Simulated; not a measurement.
H5PbCN2Br3 (Pmm2) from a database of computed structures at its r2SCAN+rVV10 geometry, run in a plane-wave code at 3 levels of theory. No magnetic order and no zero-point or thermal motion.

The PBE+SOC input:
```yaml
crystal:
  lattice:
    - [6.011360908, 0.0, 0.0]
    - [0.0, 6.1174667292, 0.0]
    - [0.0, 0.0, 5.9022598659]
  atoms:
    - { symbol: H, position: [0.5, 0.7069872057, 0.259086913] }
    - { symbol: H, position: [0.5, 0.2930127943, 0.259086913] }
    - { symbol: H, position: [0.5, 0.5, 0.7152855341] }
    - { symbol: H, position: [0.5, 0.1762827051, 0.5277351769] }
    - { symbol: H, position: [0.5, 0.8237172949, 0.5277351769] }
    - { symbol: Pb, position: [0.0, 0.0, 0.9505540709] }
    - { symbol: C, position: [0.5, 0.5, 0.5315471935] }
    - { symbol: Br, position: [0.0, 0.5, 0.9641270813] }
    - { symbol: Br, position: [0.0, 0.0, 0.4506363042] }
    - { symbol: Br, position: [0.5, 0.0, 0.923531867] }
    - { symbol: "N", position: [0.5, 0.3112331579, 0.4295923848] }
    - { symbol: "N", position: [0.5, 0.6887668421, 0.4295923848] }
kpoints:
  mp_grid: { grid: [4, 4, 4] }
  band_path:
    path:
      - [0.0, 0.0, 0.0]
      - [0.5, 0.0, 0.0]
      - [0.5, 0.5, 0.0]
      - [0.0, 0.5, 0.0]
      - [0.0, 0.0, 0.5]
      - [0.5, 0.0, 0.5]
      - [0.5, 0.5, 0.5]
      - [0.0, 0.5, 0.5]
    npoints: 1
hamiltonian:
  xc: pbe
scf:
  occupations: { method: fixed }
  n_extra_bands: 14
magnetization:
  noncollinear: true
  spin_orbit: true
output:
  forces: true
  stress: true
  eigenvalues: true
  write_density: true
  write_potential: true
  elf: true
  volumetric_format: npy
```

Main results, then, where recorded, the levels near the gap in eV from the Fermi energy (columns number the bands from 0), one row a point of the path (Γ, X, S, Y, Z, U, R, T):
```
Crystal: 12 atoms, lattice volume = 217.051 Å³
Symmetry: 4 space group operations + 4 with time reversal
Magnetic group: BNS 25.58 (UNI 156)
```
```
Basis set: ecut = 420 eV, 4243 PW (Γ)
k-points: 27 of 64 (time reversal used)
SCF converged after 9 iterations
Free energy (F): -21399.501060 eV
Fermi energy:    2.631764 eV
--- Forces (eV/Å), atoms counted from 1 ---
  atom   1  H       0.00000      0.07778    -0.30079
  atom   2  H       0.00000    -0.07778    -0.30079
  atom   3  H       0.00000      0.00000      0.19214
  atom   4  H       0.00000    -0.26971      0.19949
  atom   5  H       0.00000      0.26971      0.19949
  atom   6  Pb      0.00000      0.00000      0.00046
  atom   7  C       0.00000      0.00000      0.07541
  atom   8  Br      0.00000      0.00000      0.00609
  atom   9  Br      0.00000      0.00000    -0.00328
  atom  10  Br      0.00000      0.00000    -0.01299
  atom  11  N       0.00000    -0.01754    -0.02764
  atom  12  N       0.00000      0.01754    -0.02764
--- Stress (GPa, compression-positive) ---
        1.441916       0.000000       0.000000
        0.000000       2.281181       0.000000
        0.000000       0.000000       2.181160
  P = ⅓ Tr σ = 1.9681 GPa (19.681 kbar)
```
```tsv
band_44	band_45	band_46	band_47	band_48	band_49	band_50	band_51	band_52	band_53	band_54	band_55	band_56	band_57	band_58	band_59
-2.263	-2.263	-1.744	-1.744	-1.620	-1.620	-1.342	-1.342	-1.235	-1.235	3.058	3.058	3.626	3.626	4.370	4.370
-2.180	-2.180	-1.674	-1.674	-1.622	-1.622	-1.358	-1.358	-1.175	-1.175	2.235	2.235	2.993	2.993	4.462	4.462
-2.059	-2.059	-1.687	-1.687	-1.623	-1.623	-1.314	-1.314	-0.699	-0.699	1.445	1.445	2.689	2.689	3.158	3.158
-1.809	-1.809	-1.771	-1.771	-1.394	-1.394	-1.301	-1.301	-1.067	-1.067	2.351	2.351	3.027	3.027	4.588	4.588
-1.981	-1.981	-1.696	-1.696	-1.562	-1.562	-1.440	-1.440	-0.945	-0.945	2.336	2.336	3.168	3.168	4.021	4.021
-1.903	-1.903	-1.659	-1.659	-1.522	-1.522	-1.298	-1.298	-0.582	-0.582	1.366	1.366	2.581	2.581	3.000	3.000
-1.707	-1.707	-1.610	-1.610	-1.370	-1.370	-0.976	-0.976	0.000	0.000	0.565	0.565	2.104	2.104	2.345	2.345
-1.776	-1.776	-1.646	-1.646	-1.395	-1.395	-0.972	-0.972	-0.396	-0.396	1.427	1.427	2.776	2.776	3.114	3.114
```

The PBE+SOC gap is direct at R: 0.57 eV.

Q: Another run on the same cell gave
```
Basis set: ecut = 500 eV, 5491 PW (Γ)
k-points: 27 of 64 (time reversal used)
SCF converged after 8 iterations
Free energy (F): -21406.815773 eV
Fermi energy:    2.308409 eV
--- Forces (eV/Å), atoms counted from 1 ---
  atom   1  H       0.00000    -0.00254      0.04690
  atom   2  H       0.00000      0.00254      0.04690
  atom   3  H       0.00000      0.00000    -0.05000
  atom   4  H       0.00000      0.03827    -0.02200
  atom   5  H       0.00000    -0.03827    -0.02200
  atom   6  Pb      0.00000      0.00000    -0.00010
  atom   7  C       0.00000      0.00000    -0.00451
  atom   8  Br      0.00000      0.00000    -0.00024
  atom   9  Br      0.00000      0.00000      0.00019
  atom  10  Br      0.00000      0.00000    -0.00168
  atom  11  N       0.00000      0.00680      0.00325
  atom  12  N       0.00000    -0.00680      0.00325
--- Stress (GPa, compression-positive) ---
        0.662391       0.000000       0.000000
        0.000000       0.501416       0.000000
        0.000000       0.000000       0.480414
  P = ⅓ Tr σ = 0.5481 GPa (5.481 kbar)
```
```tsv
band_22	band_23	band_24	band_25	band_26	band_27	band_28	band_29
-2.394	-1.736	-1.585	-1.450	-1.381	3.527	4.151	5.460
-2.161	-1.757	-1.649	-1.403	-1.266	2.936	3.475	5.031
-1.985	-1.783	-1.544	-1.464	-0.750	2.557	2.652	3.638
-1.783	-1.700	-1.514	-1.363	-1.159	3.082	3.508	5.185
-1.907	-1.658	-1.639	-1.606	-0.996	3.135	3.646	4.508
-1.854	-1.636	-1.606	-1.388	-0.609	2.436	2.682	3.432
-1.800	-1.603	-1.464	-1.039	0.000	2.051	2.088	2.400
-1.803	-1.749	-1.418	-1.012	-0.428	2.591	2.777	3.599
```
Which level of theory gave it?

A: It is r2SCAN, on 4×4×4; the blocks that differ from the first input, but for the band path:
```yaml
hamiltonian:
  xc: r2scan
scf:
  occupations: { method: fixed }
  n_extra_bands: 7
```
(magnetization left out)
r2SCAN gives a direct gap of 2.05 eV at R. The mean pressure at these positions is +0.55 GPa, compression counted positive.

PBE0. Against the first input these blocks differ (the band path and keys that only write files left aside):
```yaml
hamiltonian:
  xc: pbe0
scf:
  occupations: { method: fixed }
  n_extra_bands: 7
```
(magnetization left out)

```
Basis set: ecut = 420 eV, 4243 PW (Γ)
k-points: 27 of 64 (time reversal used)
Exchange kernel: α = 0.2500, full range, Wigner–Seitz truncation, v(0) = 19802.7664 eV·Å³, q-mesh 4×4×4
hybrid outer 1: dexx = +2.298e-2 eV, tail = 6.83e-5 eV
hybrid outer 2: dexx = +1.947e-6 eV, tail = 3.52e-8 eV, Δε = 3.16e-3 eV, ΔF = 5.84e-3 eV/Å
hybrid SCF converged: 2 outer / 11 inner (+4 warm-up)
Free energy (F): -21366.176275 eV
Fermi energy:    1.835533 eV
--- Forces (eV/Å), atoms counted from 1 ---
  atom   1  H       0.00000    -0.00376      0.10994
  atom   2  H       0.00000      0.00376      0.10994
  atom   3  H       0.00000      0.00000    -0.06698
  atom   4  H       0.00000      0.09187    -0.03625
  atom   5  H       0.00000    -0.09187    -0.03625
  atom   6  Pb      0.00000      0.00000    -0.00281
  atom   7  C       0.00000      0.00000    -0.31411
  atom   8  Br      0.00000      0.00000    -0.00495
  atom   9  Br      0.00000      0.00000      0.00461
  atom  10  Br      0.00000      0.00000    -0.00436
  atom  11  N       0.00000      0.21065      0.12058
  atom  12  N       0.00000    -0.21065      0.12058
--- Stress (GPa, compression-positive) ---
        1.100701       0.000000       0.000000
        0.000000       0.355672       0.000000
        0.000000       0.000000       0.539815
  P = ⅓ Tr σ = 0.6654 GPa (6.654 kbar)
```
```tsv
band_22	band_23	band_24	band_25	band_26	band_27	band_28	band_29
-2.781	-2.115	-1.949	-1.823	-1.758	4.867	5.199	6.521
-2.571	-2.028	-1.957	-1.775	-1.643	3.881	4.817	6.162
-2.388	-2.193	-1.943	-1.820	-0.849	3.474	3.566	5.015
-2.192	-2.085	-1.911	-1.738	-1.329	4.023	4.862	6.247
-2.305	-2.068	-2.036	-1.974	-1.146	4.062	5.012	5.550
-2.240	-2.034	-1.968	-1.791	-0.690	3.348	3.603	4.736
-2.064	-1.968	-1.817	-1.396	0.000	2.940	2.977	3.282
-2.134	-2.067	-1.809	-1.370	-0.499	3.499	3.679	4.966
```

The PBE0 gap is direct at R: 2.94 eV. The mean pressure at these positions is +0.7 GPa, compression counted positive. (The program warns that its thresholds are loose for a hybrid's stress.)

Totals of different functionals, or with and without spin-orbit coupling, can't be compared.

Only the levels marked +SOC include spin-orbit coupling.

The meshes of the hybrids are coarse, so their gaps aren't converged to the digits shown.

Cost: 6 timed runs behind this (inputs of 12 atoms) took 27 to 79 s of wall time each (median 34 s), on one NVIDIA H100 GPU, with 2 threads of AMD EPYC 7R13 (Zen 3). For example: r2SCAN single point, 27 s; PBE band structure, 38 s; r2SCAN+rVV10 relaxation, 63 s; PBE0 single point, 79 s. Each time covers all that its run computed. The hosts were shared with other jobs. The program was a development build.
